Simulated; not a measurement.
# V: a scan of SCF settings

Which SCF settings change the result for V, and which only the effort? The default run comes first. The cell (1 atom) is V in the deposited crystal structure (space group Im-3m). Source: COD entry 4105683, which need not be the ambient phase.

Method: DFT PBE, PAW, plane waves, scalar-relativistic.

### Step 1. Starting point

Symmetry: Im-3m, No. 229, cubic system. Conventional cell: a = 3.016 Å, b = 3.016 Å, c = 3.016 Å, α = 90.00°, β = 90.00°, γ = 90.00°. V (site symmetry m-3m) has 8 V at 2.61 Å as nearest neighbours.

As a file:

```cif
data_structure
_symmetry_space_group_name_H-M 'P 1'
_symmetry_Int_Tables_number 1
_cell_length_a 2.6119
_cell_length_b 2.6119
_cell_length_c 2.6119
_cell_angle_alpha 109.471
_cell_angle_beta 109.471
_cell_angle_gamma 109.471
_cell_volume 13.72
loop_
_atom_site_label
_atom_site_type_symbol
_atom_site_fract_x
_atom_site_fract_y
_atom_site_fract_z
_atom_site_occupancy
V1 V 0.00000 0.00000 0.00000 1
```

In tables a label like V1 counts atoms in the order of input.yaml; a structure file may count by element.

After the default run come: cutoff 520 eV; Fermi–Dirac width 0.003 eV, no switch to direct minimisation; cold smearing, width 0.05 eV; Broyden, β 0.5, preconditioner LDOS; cold smearing, width 2.0 eV; Anderson, β 1.0, history 8, no preconditioner; Broyden, β 0.9, history 3, no preconditioner; linear mixing, β 0.7, Kerker; Fermi–Dirac width 0.01 eV, no switch to direct minimisation.

The search for lower states is off throughout, and inputs that name a mixer don't switch to direct minimisation unless they say so. Spin is collinear, with starting moments V1 2.00 μB. β is the mixing step of the charge; the magnetisation has a step of its own, which the program sets unless it is named.

### Step 2. Default SCF settings

Input file input.yaml:

```yaml
crystal:
  lattice:
    - [-1.50798, 1.50798, 1.50798]
    - [1.50798, -1.50798, 1.50798]
    - [1.50798, 1.50798, -1.50798]
  atoms:
    - { symbol: V, position: [0.0, 0.0, 0.0], spin: 2.0 }
magnetization:
  spin_polarized: true
hamiltonian:
  xc: pbe
  pseudopotentials: { kind: paw }
basis:
  ecutwfc: 420
kpoints:
  mp_grid: { grid: [13, 13, 13] }
scf:
  occupations: { method: fermi_dirac, width: 0.05 }
  lower_state_search: "off"
output:
  forces: true
  stress: true
```

Launch:

```
$ dft run input.yaml --threads 2 --pin off --max-ram 5120MiB --backend cpu --events-out ev --progress --plain --runs-dir out
```

The program printed, cut to the lines that bear on the results:

```text
[...]
Pseudopotentials: kind: paw
Pseudopotential: V, paw, valence charge 13, recommended cutoff 420 eV (normal), V.paw
Functional definition: PBE
[...]
Crystal: 1 atoms, lattice volume = 13.717 Å³
Basis set: ecut = 420 eV, 249 PW (Γ), exchange–correlation on 36×36×36 points (8 copies of the dense FFT grid, shifted against one another)
Bands: 12, of which v1, the nominal top of the filled ones, is band 7 counted from 1 (6 counted from 0)
Symmetry: 48 space group operations
Space group: Im-3m (ITA 229), of the structure as read, at distance tolerance 2.4e-5 Å
Magnetic group: BNS 229.140 (UNI 1642), of the structure as read, at distance tolerance 2.4e-5 Å
k-points: 84 of 2197
[...]
Starting moments: Σ|m| = 2 μB on 1 of 1 site
[...]
SCF iter   1: F=—  HF=-2912.186488 eV  |F-HF|=—  |Δ(HF+E_count)|=         —  Δρ=1.49e-1 (↑1.49e-1 ↓7.71e-2)  dr2=8.46e-1  dr2_m=1.55e0  M=0.858 μB ∫|m|=0.858 μB  β_m=0.30  ethr=3.10e-3  ⟨swp⟩=4.0  Hψ=9391  notcnv=0
[...]
spin-set hold released at iteration 7 (site moments contracting): the magnetisation degrees of freedom join the quasi-Newton model from the next iteration; the mixer history was flushed
[...]
SCF iter  16: F=-2912.414859 eV  HF=-2912.414859 eV  |F-HF|=4.55e-13  |Δ(HF+E_count)|=  6.66e-10  Δρ=2.32e-7 (↑2.32e-7 ↓1.85e-7)  dr2=7.49e-12  dr2_m=2.88e-12  M=0.000 μB ∫|m|=0.000 μB  ethr=1.00e-12  ⟨swp⟩=1.0  Hψ=5494  notcnv=0
WARN: the starting moments were not kept: the SCF closed with an absolute magnetisation of 2.3e-6 μB, where they sum to 2 μB in size (1 site). That is at most 0.1 of that sum. Measured as dr2_m measures the in/out step, that magnetisation stands 1.8e-12 eV from none, at or under the [...]
SCF converged after 16 iterations
Magnetization: 0.0000 μB (6.5000 up, 6.5000 down)
Absolute magnetization: 0.0000 μB (∫|ρ↑−ρ↓|, with the PAW one-centre terms)
Spin contamination: 0.0000 ħ² per cell (⟨S²⟩ above its minimum at these occupations)
Per-site moments (μB) at R_I (Å): [(1.5652461112452503e-6, 1.077407915429058)]
Free energy (F): -2912.414859 eV
[...]
E sigma→0 (E₀):  -2912.406868 eV
Entropy (-TS):   -0.015982 eV (-15.982 meV/atom)
Fermi energy:    16.182945 eV
[...]
--- Forces (eV/Å), atoms counted from 1 ---
  atom   1  V     -0.00000000    -0.00000000     0.00000000
[...]
--- Stress (GPa, compression-positive) ---
       -3.222082       0.000000       0.000000
        0.000000      -3.222082       0.000000
       -0.000000      -0.000000      -3.222082
  P = ⅓ Tr σ = -3.2221 GPa (-32.221 kbar)
```

Run time: 1.4 s. Hardware: 2 threads of Arm Neoverse V2, shared host; peak memory 0.26 GiB.

With the default settings (MSR1 mixing, preconditioner none) the run converges in 16 iterations, non-magnetic, no gap on the k-mesh.

### Step 3. Cutoff 520 eV

input.yaml: that of step 2 with these lines changed.

```diff
@@ -13,3 +13,3 @@
 basis:
-  ecutwfc: 420
+  ecutwfc: 520
 kpoints:
```

Launch:

```
$ dft run input.yaml --threads 2 --pin off --max-ram 5120MiB --backend cpu --events-out ev --progress --plain --runs-dir out
```

The program printed, cut to the lines that bear on the results:

```text
[... 9 lines as in an earlier run ...]
Basis set: ecut = 520 eV, 369 PW (Γ), exchange–correlation on 40×40×40 points (8 copies of the dense FFT grid, shifted against one another)
[... 9 lines as in an earlier run ...]
Starting moments: Σ|m| = 2 μB on 1 of 1 site
[... 2 lines as in an earlier run ...]
SCF iter   1: F=—  HF=-2912.187979 eV  |F-HF|=—  |Δ(HF+E_count)|=         —  Δρ=1.49e-1 (↑1.49e-1 ↓7.71e-2)  dr2=8.46e-1  dr2_m=1.55e0  M=0.858 μB ∫|m|=0.858 μB  β_m=0.30  ethr=3.10e-3  ⟨swp⟩=4.1  Hψ=9385  notcnv=0
[...]
spin-set hold released at iteration 7 (site moments contracting): the magnetisation degrees of freedom join the quasi-Newton model from the next iteration; the mixer history was flushed
[...]
SCF iter  16: F=-2912.416806 eV  HF=-2912.416806 eV  |F-HF|=2.27e-12  |Δ(HF+E_count)|=   1.63e-9  Δρ=1.33e-7 (↑1.33e-7 ↓1.18e-7)  dr2=1.47e-12  dr2_m=1.56e-12  M=0.000 μB ∫|m|=0.000 μB  ethr=1.00e-12  ⟨swp⟩=1.0  Hψ=5491  notcnv=0
WARN: the starting moments were not kept: the SCF closed with an absolute magnetisation of 8.6e-7 μB, where they sum to 2 μB in size (1 site). That is at most 0.1 of that sum. Measured as dr2_m measures the in/out step, that magnetisation stands 2.4e-13 eV from none, at or under the [...]
SCF converged after 16 iterations
Magnetization: 0.0000 μB (6.5000 up, 6.5000 down)
Absolute magnetization: 0.0000 μB (∫|ρ↑−ρ↓|, with the PAW one-centre terms)
Spin contamination: 0.0000 ħ² per cell (⟨S²⟩ above its minimum at these occupations)
Per-site moments (μB) at R_I (Å): [(1.3977951461949963e-7, 1.077407915429058)]
Free energy (F): -2912.416806 eV
[...]
E sigma→0 (E₀):  -2912.408815 eV
Entropy (-TS):   -0.015981 eV (-15.981 meV/atom)
Fermi energy:    16.181065 eV
[...]
--- Forces (eV/Å), atoms counted from 1 ---
  atom   1  V     -0.00000000    -0.00000000     0.00000000
[...]
--- Stress (GPa, compression-positive) ---
       -3.269842       0.000000       0.000000
       -0.000000      -3.269842      -0.000000
       -0.000000      -0.000000      -3.269842
  P = ⅓ Tr σ = -3.2698 GPa (-32.698 kbar)
```

It took 1.5 s on 2 threads of Arm Neoverse V2, shared host; peak memory 0.28 GiB.

16 iterations, as in the default run; free energy shifted by -1.9 meV/atom.

### Step 4. Fermi–Dirac width 0.003 eV, no switch to direct minimisation

input.yaml: that of step 3 with these lines changed.

```diff
@@ -13,3 +13,3 @@
 basis:
-  ecutwfc: 520
+  ecutwfc: 420
 kpoints:
@@ -17,4 +17,7 @@
 scf:
-  occupations: { method: fermi_dirac, width: 0.05 }
+  occupations: { method: fermi_dirac, width: 0.003 }
   lower_state_search: "off"
+  algorithm: density_mixing
+  max_iter: 60
+  mixing: {}
 output:
```

Launch:

```
$ dft run input.yaml --threads 2 --pin off --max-ram 5120MiB --backend cpu --events-out ev --progress --plain --runs-dir out
```

The program printed, cut to the lines that bear on the results:

```text
[... 19 lines as in an earlier run ...]
Starting moments: Σ|m| = 2 μB on 1 of 1 site
[... 2 lines as in an earlier run ...]
SCF iter   1: F=—  HF=-2912.182810 eV  |F-HF|=—  |Δ(HF+E_count)|=         —  Δρ=1.49e-1 (↑1.49e-1 ↓7.73e-2)  dr2=8.44e-1  dr2_m=1.55e0  M=0.857 μB ∫|m|=0.857 μB  β_m=0.30  ethr=3.10e-3  ⟨swp⟩=4.0  Hψ=9207  notcnv=0
[...]
spin-set hold released at iteration 7 (site moments contracting): the magnetisation degrees of freedom join the quasi-Newton model from the next iteration; the mixer history was flushed
[...]
SCF iter  29: F=-2912.406472 eV  HF=-2912.406472 eV  |F-HF|=3.64e-12  |Δ(HF+E_count)|=  1.64e-11  Δρ=2.15e-7 (↑2.15e-7 ↓1.94e-7)  dr2=5.23e-13  dr2_m=5.13e-12  M=-0.000 μB ∫|m|=0.000 μB  ethr=1.00e-12  ⟨swp⟩=1.0  Hψ=4482  notcnv=0
[...]
WARN: the starting moments were not kept: the SCF closed with an absolute magnetisation of 1.1e-5 μB, where they sum to 2 μB in size (1 site). That is at most 0.1 of that sum. Measured as dr2_m measures the in/out step, that magnetisation stands 4.3e-11 eV from none, at or under the [...]
No search for a lower state was made along the close's negative reading: the deck asks for none (scf.lower_state_search: off) (following: asked_to_warn; scf.lower_state_search in the input reference).
SCF converged after 29 iterations
Magnetization: -0.0000 μB (6.5000 up, 6.5000 down)
Absolute magnetization: 0.0000 μB (∫|ρ↑−ρ↓|, with the PAW one-centre terms)
Spin contamination: 0.0000 ħ² per cell (⟨S²⟩ above its minimum at these occupations)
Per-site moments (μB) at R_I (Å): [(-7.470893085853134e-6, 1.077407915429058)]
Free energy (F): -2912.406472 eV
[...]
E sigma→0 (E₀):  -2912.406416 eV
Entropy (-TS):   -0.000112 eV (-0.112 meV/atom)
Fermi energy:    16.170068 eV
[...]
--- Forces (eV/Å), atoms counted from 1 ---
  atom   1  V     -0.00000000    -0.00000000     0.00000000
[...]
--- Stress (GPa, compression-positive) ---
       -3.007768      -0.000000       0.000000
       -0.000000      -3.007768      -0.000000
       -0.000000       0.000000      -3.007768
  P = ⅓ Tr σ = -3.0078 GPa (-30.078 kbar)
```

Run time: 2 s. Hardware: 2 threads of Arm Neoverse V2, shared host; peak memory 0.26 GiB.

29 iterations against 16; free energy shifted by +8.4 meV/atom, zero-width estimate shifted by +0.5 meV/atom, pressure -3.0 GPa against -3.2.

### Step 5. Cold smearing, width 0.05 eV

input.yaml: that of step 4 with these lines changed.

```diff
@@ -17,7 +17,5 @@
 scf:
-  occupations: { method: fermi_dirac, width: 0.003 }
+  occupations: { method: cold, width: 0.05 }
   lower_state_search: "off"
-  algorithm: density_mixing
   max_iter: 60
-  mixing: {}
 output:
```

Launch:

```
$ dft run input.yaml --threads 2 --pin off --max-ram 5120MiB --backend cpu --events-out ev --progress --plain --runs-dir out
```

The program printed, cut to the lines that bear on the results:

```text
[... 19 lines as in an earlier run ...]
Starting moments: Σ|m| = 2 μB on 1 of 1 site
[... 2 lines as in an earlier run ...]
SCF iter   1: F=—  HF=-2912.182818 eV  |F-HF|=—  |Δ(HF+E_count)|=         —  Δρ=1.48e-1 (↑1.48e-1 ↓7.68e-2)  dr2=8.46e-1  dr2_m=1.54e0  M=0.863 μB ∫|m|=0.863 μB  β_m=0.30  ethr=3.10e-3  ⟨swp⟩=4.0  Hψ=9391  notcnv=0
[...]
spin-set hold released at iteration 7 (site moments contracting): the magnetisation degrees of freedom join the quasi-Newton model from the next iteration; the mixer history was flushed
[...]
SCF iter  19: F=-2912.406663 eV  HF=-2912.406663 eV  |F-HF|=4.55e-13  |Δ(HF+E_count)|=  1.15e-10  S|Δr|=    0.00e0  Δρ=5.42e-8 (↑1.69e-8 ↓5.42e-8)  dr2=4.27e-13  dr2_m=8.90e-14  M=0.000 μB ∫|m|=0.000 μB  ethr=1.00e-12  ⟨swp⟩=1.0  Hψ=5376  notcnv=0
WARN: the starting moments were not kept: the SCF closed with an absolute magnetisation of 2.4e-7 μB, where they sum to 2 μB in size (1 site). That is at most 0.1 of that sum. Measured as dr2_m measures the in/out step, that magnetisation stands 3.6e-14 eV from none, at or under the [...]
this state was not tested for a lower state beside it, because cold or Methfessel-Paxton smearing, or corrected tetrahedra, fill the levels in a way that the test cannot read (fill_not_monotonic; see scf.lower_state_search)
SCF converged after 19 iterations
Magnetization: 0.0000 μB (6.5000 up, 6.5000 down)
Absolute magnetization: 0.0000 μB (∫|ρ↑−ρ↓|, with the PAW one-centre terms)
Spin contamination: 0.0000 ħ² per cell (⟨S²⟩ above its minimum at these occupations)
Per-site moments (μB) at R_I (Å): [(1.7320076330223054e-7, 1.077407915429058)]
Free energy (F): -2912.406663 eV
[...]
E sigma→0 (E₀):  -2912.406551 eV
Entropy (-TS):   -0.000337 eV (-0.337 meV/atom)
Fermi energy:    16.179519 eV
[...]
--- Forces (eV/Å), atoms counted from 1 ---
  atom   1  V     -0.00000000    -0.00000000    -0.00000000
[...]
--- Stress (GPa, compression-positive) ---
       -3.200081      -0.000000      -0.000000
        0.000000      -3.200081      -0.000000
       -0.000000      -0.000000      -3.200081
  P = ⅓ Tr σ = -3.2001 GPa (-32.001 kbar)
```

It took 1.5 s on 2 threads of Arm Neoverse V2, shared host; peak memory 0.26 GiB.

It takes 19 iterations (default 16). Against the default run: free energy shifted by +8.2 meV/atom, zero-width estimate shifted by +0.3 meV/atom.

### Step 6. Broyden, β 0.5, preconditioner LDOS

input.yaml: that of step 5 with these lines changed.

```diff
@@ -17,5 +17,7 @@
 scf:
-  occupations: { method: cold, width: 0.05 }
+  occupations: { method: fermi_dirac, width: 0.05 }
   lower_state_search: "off"
+  algorithm: density_mixing
   max_iter: 60
+  mixing: { algorithm: broyden, beta: 0.5, preconditioner: ldos }
 output:
```

Launch:

```
$ dft run input.yaml --threads 2 --pin off --max-ram 5120MiB --backend cpu --events-out ev --progress --plain --runs-dir out
```

The program printed, cut to the lines that bear on the results:

```text
[... 19 lines as in an earlier run ...]
Starting moments: Σ|m| = 2 μB on 1 of 1 site
[... 2 lines as in an earlier run ...]
spin=Collinear: LDOS preconditioning applied to the charge; magnetization (m = ρ↑ − ρ↓) channel mixes plain (no charge-response kernel on spin).
SCF iter   1: F=—  HF=-2912.186488 eV  |F-HF|=—  |Δ(HF+E_count)|=         —  Δρ=1.49e-1 (↑1.49e-1 ↓7.71e-2)  dr2=8.46e-1  dr2_m=1.55e0  M=0.858 μB ∫|m|=0.858 μB  β_m=0.50  ethr=3.10e-3  ⟨swp⟩=4.0  Hψ=9391  notcnv=0
[...]
spin-set hold released at iteration 5 (site moments contracting): the magnetisation degrees of freedom join the quasi-Newton model from the next iteration; the mixer history was flushed
[...]
SCF iter  20: F=-2912.414859 eV  HF=-2912.414859 eV  |F-HF|=3.41e-11  |Δ(HF+E_count)|=  6.23e-10  Δρ=2.21e-7 (↑2.13e-7 ↓2.21e-7)  dr2=2.28e-14  dr2_m=5.90e-12  M=0.000 μB ∫|m|=0.000 μB  ethr=1.00e-12  ⟨swp⟩=1.0  Hψ=5707  notcnv=0
WARN: the starting moments were not kept: the SCF closed with an absolute magnetisation of 2.3e-5 μB, where they sum to 2 μB in size (1 site). That is at most 0.1 of that sum. Measured as dr2_m measures the in/out step, that magnetisation stands 3.0e-10 eV from none, at or under the [...]
this state was not tested for a lower state beside it, because the mixer in use, unlike msr1, does not test its closes by its own steps (another_mixer; see scf.mixing.algorithm and scf.lower_state_search)
SCF converged after 20 iterations
Magnetization: 0.0000 μB (6.5000 up, 6.5000 down)
Absolute magnetization: 0.0000 μB (∫|ρ↑−ρ↓|, with the PAW one-centre terms)
Spin contamination: 0.0000 ħ² per cell (⟨S²⟩ above its minimum at these occupations)
Per-site moments (μB) at R_I (Å): [(1.8856271455528e-5, 1.077407915429058)]
Free energy (F): -2912.414859 eV
[...]
E sigma→0 (E₀):  -2912.406868 eV
Entropy (-TS):   -0.015982 eV (-15.982 meV/atom)
Fermi energy:    16.182943 eV
[... 23 lines left out: energy terms, forces, stress ...]
```

It took 1.7 s on 2 threads of Arm Neoverse V2, shared host; peak memory 0.26 GiB.

It takes 20 iterations (default 16). Against the default run: the same free energy.

### Step 7. Cold smearing, width 2.0 eV

input.yaml: that of step 6 with these lines changed.

```diff
@@ -17,7 +17,5 @@
 scf:
-  occupations: { method: fermi_dirac, width: 0.05 }
+  occupations: { method: cold, width: 2.0 }
   lower_state_search: "off"
-  algorithm: density_mixing
   max_iter: 60
-  mixing: { algorithm: broyden, beta: 0.5, preconditioner: ldos }
 output:
```

Launch:

```
$ dft run input.yaml --threads 2 --pin off --max-ram 5120MiB --backend cpu --events-out ev --progress --plain --runs-dir out
```

The program printed, cut to the lines that bear on the results:

```text
band count auto-derived: 13 (N_el = 13.0; filled up to band 7; 12 by the electrons, moments and atoms)
[... 10 lines as in an earlier run ...]
Bands: 13, of which v1, the nominal top of the filled ones, is band 7 counted from 1 (6 counted from 0)
[... 8 lines as in an earlier run ...]
Starting moments: Σ|m| = 2 μB on 1 of 1 site
[... 2 lines as in an earlier run ...]
SCF iter   1: F=—  HF=-2912.201422 eV  |F-HF|=—  |Δ(HF+E_count)|=         —  Δρ=1.38e-1 (↑1.38e-1 ↓7.29e-2)  dr2=7.05e-1  dr2_m=1.35e0  M=0.960 μB ∫|m|=0.960 μB  β_m=0.30  ethr=3.10e-3  ⟨swp⟩=3.2  Hψ=8436  notcnv=0
[...]
spin-set hold released at iteration 8 (site moments contracting): the magnetisation degrees of freedom join the quasi-Newton model from the next iteration; the mixer history was flushed
[...]
SCF iter  16: F=-2912.459051 eV  HF=-2912.459051 eV  |F-HF|=8.19e-12  |Δ(HF+E_count)|=   3.18e-9  S|Δr|=    0.00e0  Δρ=2.69e-7 (↑2.39e-7 ↓2.69e-7)  dr2=4.21e-12  dr2_m=6.93e-12  M=-0.000 μB ∫|m|=0.000 μB  ethr=2.86e-12  ⟨swp⟩=1.0  Hψ=6642  notcnv=0
WARN: the starting moments were not kept: the SCF closed with an absolute magnetisation of 5.2e-6 μB, where they sum to 2 μB in size (1 site). That is at most 0.1 of that sum. Measured as dr2_m measures the in/out step, that magnetisation stands 8.9e-12 eV from none, at or under the [...]
[... 1 line as in an earlier run ...]
SCF converged after 16 iterations
Magnetization: -0.0000 μB (6.5000 up, 6.5000 down)
Absolute magnetization: 0.0000 μB (∫|ρ↑−ρ↓|, with the PAW one-centre terms)
Spin contamination: 0.0000 ħ² per cell (⟨S²⟩ above its minimum at these occupations)
Per-site moments (μB) at R_I (Å): [(-3.484551362884659e-6, 1.077407915429058)]
Free energy (F): -2912.459051 eV
[...]
E sigma→0 (E₀):  -2912.309886 eV
Entropy (-TS):   -0.447496 eV (-447.496 meV/atom)
Fermi energy:    16.560176 eV
[...]
--- Forces (eV/Å), atoms counted from 1 ---
  atom   1  V     -0.00000000    -0.00000000     0.00000000
[...]
--- Stress (GPa, compression-positive) ---
        4.118885       0.000000       0.000000
       -0.000000       4.118885       0.000000
       -0.000000      -0.000000       4.118885
  P = ⅓ Tr σ = 4.1189 GPa (41.189 kbar)
```

It took 1.3 s on 2 threads of Arm Neoverse V2, shared host; peak memory 0.26 GiB.

The count stays at 16. Against the default run: free energy shifted by -44.2 meV/atom, zero-width estimate shifted by +97.0 meV/atom, so these numbers say nothing of the material, pressure 4.1 GPa against -3.2.

### Step 8. Anderson, β 1.0, history 8, no preconditioner

input.yaml: that of step 7 with these lines changed.

```diff
@@ -17,5 +17,7 @@
 scf:
-  occupations: { method: cold, width: 2.0 }
+  occupations: { method: fermi_dirac, width: 0.05 }
   lower_state_search: "off"
+  algorithm: density_mixing
   max_iter: 60
+  mixing: { algorithm: anderson, ndim: 8, beta: 1.0, preconditioner: none }
 output:
```

Launch:

```
$ dft run input.yaml --threads 2 --pin off --max-ram 5120MiB --backend cpu --events-out ev --progress --plain --runs-dir out
```

The program printed, cut to the lines that bear on the results:

```text
[... 19 lines as in an earlier run ...]
Starting moments: Σ|m| = 2 μB on 1 of 1 site
[... 2 lines as in an earlier run ...]
SCF iter   1: F=—  HF=-2912.186488 eV  |F-HF|=—  |Δ(HF+E_count)|=         —  Δρ=1.49e-1 (↑1.49e-1 ↓7.71e-2)  dr2=8.46e-1  dr2_m=1.55e0  M=0.858 μB ∫|m|=0.858 μB  β_m=1.00  ethr=3.10e-3  ⟨swp⟩=4.0  Hψ=9391  notcnv=0
[...]
spin-set hold released at iteration 6 (site moments contracting): the magnetisation degrees of freedom join the quasi-Newton model from the next iteration; the mixer history was flushed
[...]
SCF iter  18: F=-2912.414859 eV  HF=-2912.414859 eV  |F-HF|=2.27e-12  |Δ(HF+E_count)|=  5.43e-10  Δρ=5.84e-7 (↑1.70e-7 ↓5.84e-7)  dr2=4.33e-11  dr2_m=1.19e-11  M=0.000 μB ∫|m|=0.000 μB  ethr=4.86e-12  ⟨swp⟩=1.0  Hψ=5251  notcnv=0
WARN: the starting moments were not kept: the SCF closed with an absolute magnetisation of 2.2e-6 μB, where they sum to 2 μB in size (1 site). That is at most 0.1 of that sum. Measured as dr2_m measures the in/out step, that magnetisation stands 1.1e-12 eV from none, at or under the [...]
[... 1 line as in an earlier run ...]
SCF converged after 18 iterations
Magnetization: 0.0000 μB (6.5000 up, 6.5000 down)
Absolute magnetization: 0.0000 μB (∫|ρ↑−ρ↓|, with the PAW one-centre terms)
Spin contamination: 0.0000 ħ² per cell (⟨S²⟩ above its minimum at these occupations)
Per-site moments (μB) at R_I (Å): [(4.083911729351337e-7, 1.077407915429058)]
Free energy (F): -2912.414859 eV
[...]
E sigma→0 (E₀):  -2912.406868 eV
Entropy (-TS):   -0.015982 eV (-15.982 meV/atom)
Fermi energy:    16.182947 eV
[... 23 lines left out: energy terms, forces, stress ...]
```

Wall time 1.5 s (2 threads of Arm Neoverse V2, shared host); peak memory 0.26 GiB.

18 iterations against 16; the same free energy.

(Part 1 of 2 ends here.)
